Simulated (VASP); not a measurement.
# TaN (P6_3/mmc) in VASP: single point with r2SCAN+U

Aim: the single point of TaN with r2SCAN+U.

Program: VASP 6.6.1. These are calculated values, not measurements. Logs are shortened: lines on timing, memory, paths and dates and some standing lists are left out, and cuts for length are marked.

### 1 The crystal as given

It takes space group P6_3/mmc (No. 194, hexagonal). The conventional cell has a = 3.048 Å, b = 3.048 Å, c = 4.918 Å, α = 90.00°, β = 90.00°, γ = 120.00°. Around Ta (site symmetry -3m) lie 6 N at 2.15 Å and 2 Ta at 2.46 Å. N (site symmetry -6m2) is surrounded by 6 Ta at 2.15 Å.

### 2 Single point, r2SCAN+U

The input, INCAR:

```
ALGO     = Normal         # electronic algorithm
EDIFF    = 1E-6           # SCF threshold, eV
ENCUT    = 520            # plane-wave cutoff, eV
ISIF     = 2              # what is computed and relaxed
ISMEAR   = 0              # smearing method
LASPH    = T              # aspherical terms in the spheres
LCHARG   = T              # write CHGCAR
LDAU     = T              # DFT+U
LDAUJ    = 0 0          
LDAUL    = 2 -1           # shell
LDAUPRINT= 1            
LDAUTYPE = 2            
LDAUU    = 6 0            # U, eV
LELF     = T              # ELF
LMAXMIX  = 4              # l up to which the mixer works
LMIXTAU  = T            
LREAL    = F              # projectors in reciprocal space
LVHAR    = T            
LWAVE    = F              # write WAVECAR
METAGGA  = R2SCAN         # meta-GGA
NELM     = 80             # most SCF steps
PREC     = Accurate       # precision mode
SIGMA    = 0.05           # smearing width, eV
```

The input, KPOINTS:

```
k-points
0
Gamma
  7 7 4
```

The input, POSCAR:

```
TaN
1.0
    3.0480018400      0.0000000000      0.0000000000
   -1.5240009200      2.6396470300      0.0000000000
    0.0000000000      0.0000000000      4.9179997800
Ta N
2 2
Direct
    0.0000000000      0.0000000000      0.0000000000
    0.0000000000      0.0000000000      0.5000000000
    0.3333333333      0.6666666667      0.2500000000
    0.6666666667      0.3333333333      0.7500000000
```

Potentials or basis: VASP PAW PBE potentials, release 64 (Ta_pv, N).

Started as:

```bash
$ cat potpaw_PBE.64/Ta_pv/POTCAR potpaw_PBE.64/N/POTCAR > POTCAR
$ mpirun -np 1 vasp_std > vasp.out
```

OUTCAR:

```text
EDIFF = 1E-6
   ENCUT = 520
   ISIF = 2
   ISMEAR = 0
   LASPH = T
   LREAL = F
   METAGGA = R2SCAN
   NELM = 80
   PREC = Accurate

 ion  position               nearest neighbor table
   1  0.000  0.000  0.000-   3 2.15   4 2.15   4 2.15   3 2.15   4 2.15   3 2.15   2 2.46   2 2.46

   2  0.000  0.000  0.500-   3 2.15   4 2.15   4 2.15   3 2.15   4 2.15   3 2.15   1 2.46   1 2.46

   3  0.333  0.667  0.250-   1 2.15   2 2.15   1 2.15   2 2.15   1 2.15   2 2.15
   4  0.667  0.333  0.750-   1 2.15   2 2.15   1 2.15   2 2.15   1 2.15   2 2.15

  LATTYP: Found a hexagonal cell.
 ALAT       =     3.0480018400
 C/A-ratio  =     1.6135160142

  Lattice vectors:

 A1 = (   3.0480018400,   0.0000000000,   0.0000000000)
 A2 = (  -1.5240009200,   2.6396470300,   0.0000000000)
 A3 = (   0.0000000000,   0.0000000000,   4.9179997800)

Analysis of symmetry for initial positions (statically):
=====================================================================
 Subroutine PRICEL returns:
 Original cell was already a primitive cell.

 Routine SETGRP: Setting up the symmetry group for a
 hexagonal supercell.

 Subroutine GETGRP returns: Found 24 space group operations
 (whereof 12 operations were pure point group operations)
 out of a pool of 24 trial point group operations.

The static configuration has the point symmetry D_3d.
 The point group associated with its full space group is D_6h.

Analysis of symmetry for dynamics (positions and initial velocities):
=====================================================================
 Subroutine PRICEL returns:
 Original cell was already a primitive cell.

 Routine SETGRP: Setting up the symmetry group for a
 hexagonal supercell.

 Subroutine GETGRP returns: Found 24 space group operations
 (whereof 12 operations were pure point group operations)
 out of a pool of 24 trial point group operations.

The dynamic configuration has the point symmetry D_3d.
 The point group associated with its full space group is D_6h.

 Subroutine INISYM returns: Found 24 space group operations
 (whereof 12 operations are pure point group operations),
 and found     1 'primitive' translations

----------------------------------------------------------------------------------------

                                     Primitive cell

  volume of cell :      39.5685

  direct lattice vectors                    reciprocal lattice vectors
     3.048001840  0.000000000  0.000000000     0.328083791  0.189419265  0.000000000
    -1.524000920  2.639647030  0.000000000     0.000000000  0.378838530  0.000000000
     0.000000000  0.000000000  4.917999780     0.000000000  0.000000000  0.203334698

  length of vectors
     3.048001840  3.048001845  4.917999780     0.378838530  0.378838530  0.203334698

  position of ions in fractional coordinates (direct lattice)
     0.000000000  0.000000000  0.000000000
     0.000000000  0.000000000  0.500000000
     0.333333333  0.666666667  0.250000000
     0.666666667  0.333333333  0.750000000

  ion indices of the primitive-cell ions
   primitive index   ion index
                 1           1
                 2           2
                 3           3
                 4           4

----------------------------------------------------------------------------------------
[... 101 lines left out ...]
   IVDW    =     0    specifies the selected vdW correction
   LEPSILON=     F    determine dielectric tensor
   LRPA    =     F    only Hartree local field effects (RPA)
 non-spin polarized calculation
 Gauss-broadening in eV      SIGMA  =   0.05
  energy-cutoff  :      520.00
  volume of cell :       39.57
 maximum number of plane-waves:      1087
 NGX is ok and might be reduce to    24
   NGX = 11   NGY = 11   NGZ = 19

atom =   1  type =  1  l = 2

 onsite density matrix

spin component  1

  0.2041  0.0000 -0.0000  0.0098  0.0000
  0.0000  0.2416  0.0000 -0.0000  0.0098
 -0.0000  0.0000  0.4125  0.0000  0.0000
  0.0098 -0.0000  0.0000  0.2416  0.0000
  0.0000  0.0098  0.0000  0.0000  0.2041

spin component  2

  0.2041  0.0000 -0.0000  0.0098  0.0000
  0.0000  0.2416  0.0000 -0.0000  0.0098
 -0.0000  0.0000  0.4125  0.0000  0.0000
  0.0098 -0.0000  0.0000  0.2416  0.0000
  0.0000  0.0098  0.0000  0.0000  0.2041

 occupancies and eigenvectors

  o =  0.2017  v =  0.9710  0.0000  0.0000 -0.2393 -0.0000  0.0000  0.0000  0.0000  0.0000  0.0000      0.0000  0.0000  0.0000  0.0000  0.0000  0.0000  0.0000  0.0000  0.0000  0.0000
  o =  0.2017  v =  0.0000  0.0000  0.0000  0.0000  0.0000  0.9710  0.0000  0.0000 -0.2393 -0.0000      0.0000  0.0000  0.0000  0.0000  0.0000  0.0000  0.0000  0.0000  0.0000  0.0000
  o =  0.2017  v = -0.0000  0.2393  0.0000  0.0000 -0.9710  0.0000  0.0000  0.0000  0.0000  0.0000      0.0000  0.0000  0.0000  0.0000  0.0000  0.0000  0.0000  0.0000  0.0000  0.0000
  o =  0.2017  v =  0.0000  0.0000  0.0000  0.0000  0.0000 -0.0000  0.2393  0.0000  0.0000 -0.9710      0.0000  0.0000  0.0000  0.0000  0.0000  0.0000  0.0000  0.0000  0.0000  0.0000
  o =  0.2440  v = -0.2393 -0.0000  0.0000 -0.9710 -0.0000  0.0000  0.0000  0.0000  0.0000  0.0000      0.0000  0.0000  0.0000  0.0000  0.0000  0.0000  0.0000  0.0000  0.0000  0.0000
  o =  0.2440  v =  0.0000  0.0000  0.0000  0.0000  0.0000 -0.2393 -0.0000  0.0000 -0.9710 -0.0000      0.0000  0.0000  0.0000  0.0000  0.0000  0.0000  0.0000  0.0000  0.0000  0.0000
  o =  0.2440  v =  0.0000 -0.9710  0.0000  0.0000 -0.2393  0.0000  0.0000  0.0000  0.0000  0.0000      0.0000  0.0000  0.0000  0.0000  0.0000  0.0000  0.0000  0.0000  0.0000  0.0000
  o =  0.2440  v =  0.0000  0.0000  0.0000  0.0000  0.0000  0.0000 -0.9710  0.0000  0.0000 -0.2393      0.0000  0.0000  0.0000  0.0000  0.0000  0.0000  0.0000  0.0000  0.0000  0.0000
  o =  0.4125  v =  0.0000  0.0000  0.0000  0.0000  0.0000  0.0000 -0.0000 -1.0000 -0.0000 -0.0000      0.0000  0.0000  0.0000  0.0000  0.0000  0.0000  0.0000  0.0000  0.0000  0.0000
  o =  0.4125  v =  0.0000 -0.0000 -1.0000 -0.0000 -0.0000  0.0000  0.0000  0.0000  0.0000  0.0000      0.0000  0.0000  0.0000  0.0000  0.0000  0.0000  0.0000  0.0000  0.0000  0.0000

atom =   2  type =  1  l = 2

 onsite density matrix

spin component  1

  0.2041 -0.0000  0.0000 -0.0098  0.0000
 -0.0000  0.2416 -0.0000 -0.0000 -0.0098
  0.0000 -0.0000  0.4125  0.0000  0.0000
 -0.0098 -0.0000  0.0000  0.2416 -0.0000
  0.0000 -0.0098  0.0000 -0.0000  0.2041

spin component  2

  0.2041 -0.0000  0.0000 -0.0098  0.0000
 -0.0000  0.2416 -0.0000 -0.0000 -0.0098
  0.0000 -0.0000  0.4125  0.0000  0.0000
 -0.0098 -0.0000  0.0000  0.2416 -0.0000
  0.0000 -0.0098  0.0000 -0.0000  0.2041

 occupancies and eigenvectors

  o =  0.2017  v =  0.9710 -0.0000  0.0000  0.2393 -0.0000  0.0000  0.0000  0.0000  0.0000  0.0000      0.0000  0.0000  0.0000  0.0000  0.0000  0.0000  0.0000  0.0000  0.0000  0.0000
  o =  0.2017  v =  0.0000  0.0000  0.0000  0.0000  0.0000  0.9710 -0.0000  0.0000  0.2393 -0.0000      0.0000  0.0000  0.0000  0.0000  0.0000  0.0000  0.0000  0.0000  0.0000  0.0000
  o =  0.2017  v =  0.0000  0.2393 -0.0000  0.0000  0.9710  0.0000  0.0000  0.0000  0.0000  0.0000      0.0000  0.0000  0.0000  0.0000  0.0000  0.0000  0.0000  0.0000  0.0000  0.0000
  o =  0.2017  v =  0.0000  0.0000  0.0000  0.0000  0.0000  0.0000  0.2393 -0.0000  0.0000  0.9710      0.0000  0.0000  0.0000  0.0000  0.0000  0.0000  0.0000  0.0000  0.0000  0.0000
  o =  0.2440  v =  0.2393 -0.0000 -0.0000 -0.9710  0.0000  0.0000  0.0000  0.0000  0.0000  0.0000      0.0000  0.0000  0.0000  0.0000  0.0000  0.0000  0.0000  0.0000  0.0000  0.0000
  o =  0.2440  v =  0.0000  0.0000  0.0000  0.0000  0.0000  0.2393 -0.0000 -0.0000 -0.9710  0.0000      0.0000  0.0000  0.0000  0.0000  0.0000  0.0000  0.0000  0.0000  0.0000  0.0000
  o =  0.2440  v =  0.0000  0.9710  0.0000 -0.0000 -0.2393  0.0000  0.0000  0.0000  0.0000  0.0000      0.0000  0.0000  0.0000  0.0000  0.0000  0.0000  0.0000  0.0000  0.0000  0.0000
  o =  0.2440  v =  0.0000  0.0000  0.0000  0.0000  0.0000  0.0000  0.9710  0.0000 -0.0000 -0.2393      0.0000  0.0000  0.0000  0.0000  0.0000  0.0000  0.0000  0.0000  0.0000  0.0000
  o =  0.4125  v =  0.0000  0.0000  0.0000  0.0000  0.0000 -0.0000  0.0000 -1.0000 -0.0000 -0.0000      0.0000  0.0000  0.0000  0.0000  0.0000  0.0000  0.0000  0.0000  0.0000  0.0000
  o =  0.4125  v = -0.0000  0.0000 -1.0000 -0.0000 -0.0000  0.0000  0.0000  0.0000  0.0000  0.0000      0.0000  0.0000  0.0000  0.0000  0.0000  0.0000  0.0000  0.0000  0.0000  0.0000

 number of electron      32.0000002 magnetization

 Free energy of the ion-electron system (eV)
  ---------------------------------------------------
  ext. energy  EPLUGINS =         0.00000000
  ---------------------------------------------------
  free energy    TOTEN  =      -105.53061358 eV

  energy without entropy =     -105.52892396  energy(sigma->0) =     -105.52976877

 E-fermi :  10.8730     XC(G=0): -14.7954

 val. band max:       10.8655436593   @ k =   0.4286   0.1429   0.2500
 cond. band min:      11.0197962951   @ k =   0.1429   0.0000   0.5000
 fundamental gap:      0.1542526358
 Fermi energy:        10.8729819183

 k-point     1 :       0.0000    0.0000    0.0000
  band No.  band energies     occupation
      1     -28.9320      2.00000
      2     -27.1397      2.00000
      3     -27.1397      2.00000
      4     -26.7652      2.00000
      5     -26.7652      2.00000
      6     -25.8222      2.00000
[... 541 lines left out ...]
     19      13.7645      0.00000
     20      13.7645      0.00000

------------------------ aborting loop because EDIFF is reached ----------------------------------------

  FORCE on cell =-STRESS in cart. coord.  units (eV):
  Direction    XX          YY          ZZ          XY          YZ          ZX
  --------------------------------------------------------------------------------------
  -------------------------------------------------------------------------------------
  Total       12.5810198     12.5810199     34.5041841     -0.0000000     -0.0000000      0.0000000
  in kB      509.4209968    509.4209991   1397.1169348     -0.0000000     -0.0000000      0.0000000
  external PRESSURE =     805.3196435 kB  Pullay stress =       0.0000000 kB

 VOLUME and BASIS-vectors are now :
 -----------------------------------------------------------------------------
  energy-cutoff  :      520.00
  volume of cell :       39.57
      direct lattice vectors                 reciprocal lattice vectors
     3.048001840  0.000000000  0.000000000     0.328083791  0.189419265  0.000000000
    -1.524000920  2.639647030  0.000000000     0.000000000  0.378838530  0.000000000
     0.000000000  0.000000000  4.917999780     0.000000000  0.000000000  0.203334698

 POSITION                                       TOTAL-FORCE (eV/Angst)
 -----------------------------------------------------------------------------------
      0.00000      0.00000      0.00000        -0.000000      0.000000      0.000000
      0.00000      0.00000      2.45900        -0.000000      0.000000      0.000000
     -0.00000      1.75976      1.22950         0.000000      0.000000      0.000000
      1.52400      0.87988      3.68850        -0.000000     -0.000000     -0.000000
 -----------------------------------------------------------------------------------
    total drift:                               -0.000000      0.000000      0.000000

  FREE ENERGIE OF THE ION-ELECTRON SYSTEM (eV)
  ---------------------------------------------------
  free  energy   TOTEN  =      -105.5306135850 eV

  energy  without entropy=     -105.5289239613  energy(sigma->0) =     -105.52976877
```

Wall time 3.3 min (1 thread of AMD EPYC 7R43 (Zen 3), shared host); peak memory 0.14 GiB.

What came out:

| Quantity | Value |
| --- | --- |
| Free energy | -105.5306 eV |
| Pressure | 80.5 GPa |
| Band gap on the k mesh | none (metal or under the smearing width) |

Stress tensor (GPa, compression positive):
```
 50.94   0.00   0.00
  0.00  50.94   0.00
  0.00   0.00 139.71
```

Eigenvalues of the final occupation matrices:
| site | spin | trace | eigenvalues |
| --- | --- | --- | --- |
| site 1 d | 1 | 1.30 | 0.20 0.20 0.24 0.24 0.41 |
| site 1 d | 2 | 1.30 | 0.20 0.20 0.24 0.24 0.41 |
| site 2 d | 1 | 1.30 | 0.20 0.20 0.24 0.24 0.41 |
| site 2 d | 2 | 1.30 | 0.20 0.20 0.24 0.24 0.41 |

Caveat: the pressure on the cell as given is tens of GPa; the PAW data sets were made with another functional, which shifts forces and pressure a little; U without spin polarisation on a metal has little footing. Spin-orbit coupling is left out, which matters for the levels of Ta.
